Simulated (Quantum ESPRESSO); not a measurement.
# InP (P6_3mc) in Quantum ESPRESSO: notebook, part 2 of 2

Quantum ESPRESSO 7.5.

## Step 5: Single point, PBEsol

The input, scf.in:

```
&CONTROL
  calculation = 'scf'
  prefix = 'pwscf'
  outdir = './tmp'
  pseudo_dir = './pseudo'
/
&SYSTEM
  ibrav = 0
  nat = 4
  ntyp = 2
  ecutwfc = 70
  nbnd = 26
  occupations = 'smearing'
  smearing = 'fd'
  degauss = 0.00367493
  force_symmorphic = .true.
/
&ELECTRONS
  conv_thr = 8d-10
  electron_maxstep = 120
  mixing_beta = 0.5
/
ATOMIC_SPECIES
In   114.8180 In.upf
P     30.9738 P.upf
CELL_PARAMETERS angstrom
   4.1681106533    0.0000000000    0.0000000000
  -2.0840553266    3.6096897115    0.0000000000
   0.0000000000    0.0000000000    6.8399900700
ATOMIC_POSITIONS crystal
In     0.3333333333    0.6666666667    0.0001962500
In     0.6666666667    0.3333333333    0.5001962500
P      0.3333333333    0.6666666667    0.3748047500
P      0.6666666667    0.3333333333    0.8748047500
K_POINTS automatic
6 6 4 0 0 0
```

The input, nscf.in:

```
&CONTROL
  calculation = 'nscf'
  prefix = 'pwscf'
  outdir = './tmp'
  pseudo_dir = './pseudo'
/
&SYSTEM
  ibrav = 0
  nat = 4
  ntyp = 2
  ecutwfc = 70
  nbnd = 98
  occupations = 'fixed'
  force_symmorphic = .true.
/
&ELECTRONS
  conv_thr = 1d-08
  diago_full_acc = .true.
  diago_thr_init = 1d-06
/
ATOMIC_SPECIES
In   114.8180 In.upf
P     30.9738 P.upf
CELL_PARAMETERS angstrom
   4.1681106533    0.0000000000    0.0000000000
  -2.0840553266    3.6096897115    0.0000000000
   0.0000000000    0.0000000000    6.8399900700
ATOMIC_POSITIONS crystal
In     0.3333333333    0.6666666667    0.0001962500
In     0.6666666667    0.3333333333    0.5001962500
P      0.3333333333    0.6666666667    0.3748047500
P      0.6666666667    0.3333333333    0.8748047500
K_POINTS automatic
3 3 2 0 0 0
```

Potentials or basis: PseudoDojo 0.4.1 SR PBEsol standard.

Started as:

```console
$ OMP_NUM_THREADS=1 pw.x -in scf.in > scf.out
$ OMP_NUM_THREADS=1 pw.x -in nscf.in > nscf.out
```

scf.out:

```text
This program is part of the open-source Quantum ESPRESSO suite
     for quantum simulation of materials; please cite
[... 9 lines left out ...]
     --------------------
     sticks:   dense  smooth     PW     G-vecs:    dense   smooth      PW
     Sum        1189    1189    349                54837    54837    8449

     Using Slab Decomposition

     bravais-lattice index     =            0
     lattice parameter (alat)  =       7.8766  a.u.
     unit-cell volume          =     694.4823 (a.u.)^3
     number of atoms/cell      =            4
     number of atomic types    =            2
     number of electrons       =        36.00
     number of Kohn-Sham states=           26
     kinetic-energy cutoff     =      70.0000  Ry
     charge density cutoff     =     280.0000  Ry
     scf convergence threshold =      8.0E-10
     mixing beta               =       0.5000
     number of iterations used =            8  plain     mixing
     Exchange-correlation= PBESOL
                           (   1   4  10   8   0   0   0)

     celldm(1)=   7.876588  celldm(2)=   0.000000  celldm(3)=   0.000000
     celldm(4)=   0.000000  celldm(5)=   0.000000  celldm(6)=   0.000000

     crystal axes: (cart. coord. in units of alat)
               a(1) = (   1.000000   0.000000   0.000000 )
               a(2) = (  -0.500000   0.866025   0.000000 )
               a(3) = (   0.000000   0.000000   1.641029 )

     reciprocal axes: (cart. coord. in units 2 pi/alat)
               b(1) = (  1.000000  0.577350 -0.000000 )
               b(2) = (  0.000000  1.154701  0.000000 )
               b(3) = (  0.000000 -0.000000  0.609374 )

     PseudoPot. # 1 for In read from file:
     In.upf
     Pseudo is Norm-conserving + core correction, Zval = 13.0
     Generated using ONCVPSP code by D. R. Hamann
     Using radial grid of 1940 points,  6 beta functions with:
                l(1) =   0
                l(2) =   0
                l(3) =   1
                l(4) =   1
                l(5) =   2
                l(6) =   2

     PseudoPot. # 2 for P  read from file:
     P.upf
     Pseudo is Norm-conserving + core correction, Zval =  5.0
     Generated using ONCVPSP code by D. R. Hamann
     Using radial grid of 1298 points,  6 beta functions with:
                l(1) =   0
                l(2) =   0
                l(3) =   1
                l(4) =   1
                l(5) =   2
                l(6) =   2

     atomic species   valence    mass     pseudopotential
     In               13.00   114.81800     In( 1.00)
     P                 5.00    30.97380     P ( 1.00)

      6 Sym. Ops. (no inversion) found

   Cartesian axes

     site n.     atom                  positions (alat units)
         1        In     tau(   1) = (  -0.0000000   0.5773503   0.0003221  )
         2        In     tau(   2) = (   0.5000000   0.2886751   0.8208365  )
         3        P      tau(   3) = (  -0.0000000   0.5773503   0.6150654  )
         4        P      tau(   4) = (   0.5000000   0.2886751   1.4355799  )

     number of k points=    24  Fermi-Dirac smearing, width (Ry)=  0.0037
                       cart. coord. in units 2pi/alat
        k(    1) = (   0.0000000   0.0000000   0.0000000), wk =   0.0138889
        k(    2) = (   0.0000000   0.0000000   0.1523434), wk =   0.0277778
        k(    3) = (   0.0000000   0.0000000  -0.3046869), wk =   0.0138889
        k(    4) = (   0.0000000   0.1924501   0.0000000), wk =   0.0833333
        k(    5) = (   0.0000000   0.1924501   0.1523434), wk =   0.0833333
        k(    6) = (   0.0000000   0.1924501  -0.3046869), wk =   0.0833333
[... 16 lines left out ...]
        k(   23) = (   0.0000000  -0.3849002   0.1523434), wk =   0.0833333
        k(   24) = (  -0.1666667  -0.4811252   0.1523434), wk =   0.1666667

     Dense  grid:    54837 G-vectors     FFT dimensions: (  45,  45,  72)

     Initial potential from superposition of free atoms

     starting charge      35.9927, renormalised to      36.0000
     Starting wfcs are   26 randomized atomic wfcs

     Self-consistent Calculation

     iteration #  1     ecut=    70.00 Ry     beta= 0.50
     Davidson diagonalization with overlap
     ethr =  1.00E-02,  avg # of iterations =  4.8

     Threshold (ethr) on eigenvalues was too large:
     Diagonalizing with lowered threshold

     Davidson diagonalization with overlap
     ethr =  5.21E-04,  avg # of iterations =  2.1

     total energy              =    -292.89233538 Ry
     estimated scf accuracy    <       0.18782136 Ry
[... 57 lines left out ...]
     iteration # 10     ecut=    70.00 Ry     beta= 0.50
     Davidson diagonalization with overlap
     ethr =  4.47E-11,  avg # of iterations =  2.1

     End of self-consistent calculation

          k = 0.0000 0.0000 0.0000 (  6827 PWs)   bands (ev):

    -7.5136  -7.4031  -7.3972  -7.3972  -7.3764  -7.3764  -7.2772  -7.2772
    -7.2451  -7.2451  -4.6410  -2.9631   1.0746   5.7922   5.7922   6.7025
     6.8098   6.8098   7.3635   7.9012  10.6836  10.6836  10.9770  12.1850
    12.1850  14.3161
[... 66 lines left out ...]
    -7.5603  -7.5245  -7.3622  -7.3557  -7.3295  -7.3240  -7.2893  -7.2694
    -7.2507  -7.2344  -2.9212  -2.4186   0.9614   1.5809   3.9220   4.6563
     5.2294   5.5691   8.4576   8.6699  10.6095  10.8891  12.0183  12.6395
    14.7594  14.9656

          k = 0.0000-0.5774-0.3047 (  6848 PWs)   bands (ev):

    -7.5419  -7.5419  -7.3511  -7.3511  -7.3385  -7.3384  -7.2736  -7.2736
    -7.2442  -7.2441  -2.6768  -2.6767   1.1109   1.1110   5.0088   5.0088
     5.0689   5.0689   8.4627   8.4627  10.0160  10.0160  13.3140  13.3141
    13.9764  13.9764
[... 73 lines left out ...]
    -7.5455  -7.4984  -7.3685  -7.3622  -7.3391  -7.3363  -7.2859  -7.2688
    -7.2601  -7.2395  -3.5046  -2.6235   1.4011   2.5696   3.7130   4.9064
     5.6350   5.7958   8.4463   9.1303  10.4639  11.3758  11.9782  12.8150
    13.6440  14.1941

          k =-0.1667-0.4811 0.1523 (  6853 PWs)   bands (ev):

    -7.5494  -7.5196  -7.3635  -7.3545  -7.3340  -7.3282  -7.2829  -7.2708
    -7.2564  -7.2424  -2.9727  -2.3906   1.1273   1.8260   3.7063   4.2478
     4.8379   5.3614   9.1798   9.9505  10.5690  11.0588  11.7060  13.0272
    13.8657  14.1310

     the Fermi energy is     7.1071 ev

!    total energy              =    -292.93324794 Ry
     estimated scf accuracy    <          2.0E-10 Ry
     smearing contrib. (-TS)   =      -0.00000404 Ry
     internal energy E=F+TS    =    -292.93324390 Ry

     The total energy is F=E-TS. E is the sum of the following terms:
     one-electron contribution =    -101.85831628 Ry
     hartree contribution      =      74.34126496 Ry
     xc contribution           =     -87.46928937 Ry
     ewald contribution        =    -177.94690321 Ry

     convergence has been achieved in  10 iterations

=------------------------------------------------------------------------------=
   JOB DONE.
=------------------------------------------------------------------------------=
```

Wall time 2 min (1 thread of Arm Neoverse V2, shared host); peak memory 0.15 GiB.

Results:

| Property | Result |
| --- | --- |
| Band gap on the k mesh, mean-field level | 0.55 eV, direct |

Caveat: the k mesh is coarse (spacing up to 0.58 Å⁻¹), so the values aren't converged; spin-orbit coupling is left out, which moves the levels of the heavy elements.

## Step 6: Overview

| cell | gap on the mesh (eV) |
| --- | --- |
| volume scaled by 0.88 | 1.26 |
| volume scaled by 0.92 | 1.02 |
| volume scaled by 0.96 | 0.78 |
| as given | 0.55 |

Alike in all rows: task single point; level PBEsol; potentials or basis PseudoDojo 0.4.1 SR PBEsol standard; no spin polarisation; k mesh 3 × 3 × 2; cutoff (eV) 952; smearing fixed; the mesh is coarse, so values aren't converged.

Caveats: all runs use coarse meshes; spin-orbit coupling is left out, which moves the levels of the heavy elements.

Absolute energies hang on the potentials; compare differences alone.
